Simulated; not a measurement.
NbPd3:

```
CELL_PARAMETERS angstrom
-1.93500 1.93500 3.98000
1.93500 -1.93500 3.98000
1.93500 1.93500 -3.98000
ATOMIC_POSITIONS crystal
Pd 0.50000 0.50000 0.00000
Pd 0.25000 0.75000 0.50000
Pd 0.75000 0.25000 0.50000
Nb 0.00000 0.00000 0.00000
```

Below is the output of the program for this cell. Logs are shortened: lines on timing, memory, paths and dates and some standing lists are left out, and cuts for length are marked.

```text
Warning: RAYON_NUM_THREADS=2 ignored (pool sized by the plan → 2); use --threads N
LAPW: plane waves up to 8.110 Å⁻¹, error target 2.0e-3 eV per atom; small_component_spin mean_spin; Nb in spheres of 1.368 Å, 29 of its electrons in bands, Dirac shells []; Pd in spheres of 1.368 Å, 28 of its electrons in bands, Dirac shells [] (how accurate: hamiltonian.pseudopotentials.lapw.basis_error, Limitations)
Engine: dft, aarch64-unknown-linux-gnu
Pseudopotentials: kind: all_electron
Pseudopotential: Pd, LAPW, valence charge 28, lapw/all_electron/scalar/gaussian/Pd, Koelling and Harmon's equation, gaussian nucleus
Pseudopotential: Nb, LAPW, valence charge 29, lapw/all_electron/scalar/gaussian/Nb, Koelling and Harmon's equation, gaussian nucleus
Functional definition: SPW92
  exchange = slater_x
  correlation = pw_c
[... 46 lines left out ...]
--- Forces (eV/Å), atoms counted from 1 ---
  atom   1  Pd    -0.00000000     0.00000000     0.00000000
  atom   2  Pd     0.00000000     0.00000000     0.00000000
  atom   3  Pd     0.00000000    -0.00000000     0.00000000
  atom   4  Nb    -0.00000000     0.00000000     0.00000000
  max |Σ_I F_I| component: 5.32e-30 eV/Å
--- Stress (GPa, compression-positive) ---
       -4.325046      -0.000000      -0.000000
       -0.000000      -4.325046      -0.000000
       -0.000000      -0.000000      -4.564363
  P = ⅓ Tr σ = -4.4048 GPa (-44.048 kbar)
--- Band table (eV; the first three rows and the last of 102) ---
  k-point 0: bands = ["-321.0389", "-321.0389", "-321.0322", "-302.7369", "-302.7369", "-302.7328", "-302.7328", "-302.7328", "-302.7328", "-302.7264", "-302.7109", "-302.7019", "-302.7019", "-302.6812", "-302.6812", "-302.6453", "-302.6453", "-302.6178", "-171.3000", "-171.2995", "-171.2971", "-171.2857", "-171.2857", "-62.0929", "-62.0425", "-62.0300", "-32.9791", "-27.9939", "-27.9422", "-27.9422", "-27.9353", "-27.9353", "-27.8877", "-27.7199", "-27.7199", "-27.6393", "-9.0639", "-9.0639", "-9.0497", "14.7419", "16.4207", "16.7704", "17.5029", "17.5119", "18.4857", "18.4857", "18.7160", "18.7160", "19.0602", "19.7640", "19.7640", "20.2821", "20.4836", "21.1080", "22.2464", "23.2241", "23.7305", "23.9598", "23.9598", "25.1027", "25.5954", "31.0822", "31.0822", "31.5074", "31.9988", "31.9988", "33.6833", "34.0144"]
  k-point 1: bands = ["-321.0389", "-321.0389", "-321.0322", "-302.7369", "-302.7369", "-302.7328", "-302.7328", "-302.7328", "-302.7328", "-302.7264", "-302.7109", "-302.7019", "-302.7019", "-302.6812", "-302.6812", "-302.6453", "-302.6453", "-302.6178", "-171.3000", "-171.2995", "-171.2971", "-171.2857", "-171.2857", "-62.0905", "-62.0444", "-62.0305", "-32.9795", "-27.9909", "-27.9529", "-27.9440", "-27.9349", "-27.9204", "-27.8719", "-27.7419", "-27.7188", "-27.6406", "-9.0732", "-9.0667", "-9.0499", "15.0037", "16.5844", "16.9449", "17.6524", "17.6625", "18.3067", "18.5230", "18.6433", "18.7666", "19.1751", "19.6903", "19.7218", "20.3313", "20.4916", "20.9889", "22.0030", "22.8004", "23.2493", "23.4785", "23.9343", "25.0014", "26.5134", "30.5419", "30.6664", "30.6709", "30.7818", "33.5578", "33.6554", "34.6080"]
  k-point 2: bands = ["-321.0389", "-321.0389", "-321.0322", "-302.7369", "-302.7369", "-302.7328", "-302.7328", "-302.7328", "-302.7328", "-302.7264", "-302.7109", "-302.7019", "-302.7019", "-302.6812", "-302.6812", "-302.6453", "-302.6453", "-302.6178", "-171.3000", "-171.2995", "-171.2971", "-171.2857", "-171.2857", "-62.0838", "-62.0493", "-62.0321", "-32.9801", "-27.9882", "-27.9821", "-27.9430", "-27.9355", "-27.8630", "-27.8472", "-27.7991", "-27.7161", "-27.6447", "-9.0921", "-9.0741", "-9.0502", "15.7227", "16.9328", "17.5062", "17.8598", "17.9771", "18.0399", "18.0803", "18.7420", "19.1151", "19.4201", "19.7394", "19.7665", "20.0268", "20.4438", "20.6925", "21.6417", "21.7215", "22.9220", "23.1031", "23.8266", "24.2093", "28.1222", "29.0848", "29.1905", "30.3754", "30.5405", "32.1812", "33.7324", "36.0283"]
  k-point 101: bands = ["-321.0389", "-321.0389", "-321.0322", "-302.7369", "-302.7369", "-302.7328", "-302.7328", "-302.7328", "-302.7328", "-302.7264", "-302.7109", "-302.7019", "-302.7019", "-302.6812", "-302.6812", "-302.6453", "-302.6453", "-302.6178", "-171.3000", "-171.2995", "-171.2971", "-171.2857", "-171.2857", "-62.0824", "-62.0425", "-62.0405", "-32.9840", "-28.0106", "-28.0106", "-27.9270", "-27.8851", "-27.8557", "-27.8557", "-27.7309", "-27.7309", "-27.7009", "-9.0670", "-9.0596", "-9.0596", "16.2830", "16.5057", "16.7908", "16.7908", "16.8996", "16.9751", "17.6539", "17.9755", "19.7749", "20.2486", "20.2486", "20.5181", "21.1148", "21.1148", "21.2354", "21.5219", "22.2446", "24.1943", "24.5294", "24.7304", "24.7304", "25.4754", "25.6288", "25.6288", "33.4442", "34.2763", "34.3065", "34.5697", "34.5697"]
```

Q: Write the input and the command behind it.

A: Band structure with LDA, no spin polarisation. The files as run (others can give the same):

input.yaml
```yaml
crystal:
  lattice:
    - [-1.935, 1.935, 3.98]
    - [1.935, -1.935, 3.98]
    - [1.935, 1.935, -3.98]
  atoms:
    - { symbol: Pd, position: [0.5, 0.5, 0.0] }
    - { symbol: Pd, position: [0.25, 0.75, 0.5] }
    - { symbol: Pd, position: [0.75, 0.25, 0.5] }
    - { symbol: Nb, position: [0.0, 0.0, 0.0] }
kpoints:
  mp_grid: { grid: [10, 10, 10] }
  band_path:
    path:
      - [0.0, 0.0, 0.0]
      - [0.5, -0.5, 0.0]
      - [0.5, -0.5, 0.118185936]
      - [0.309092968, -0.309092968, 0.309092968]
      - [0.0, 0.0, 0.0]
      - [0.5, 0.5, -0.5]
      - [0.690907032, 0.309092968, -0.309092968]
      - [0.5, 0.0, 0.0]
    npoints: 12
scf:
  occupations: { method: fermi_dirac, width: 0.05 }
hamiltonian:
  xc: lda
  pseudopotentials: { kind: all_electron, lapw: { basis_error: 0.002 } }
output:
  forces: true
  stress: true
  eigenvalues: true
```

Potentials or basis: all-electron LAPW, scalar-relativistic.
Command:
```bash
$ dft run input.yaml --threads 2 --pin off --max-ram 8192MiB --backend cpu --events-out ev --progress --plain --runs-dir out
```

The LDA band structure behind this (4 atoms in its input) needed 99 s (wall time) on 2 threads of Arm Neoverse V2, with a peak memory of 1 GiB. The host was shared, so the time is rough. The program was a development build.
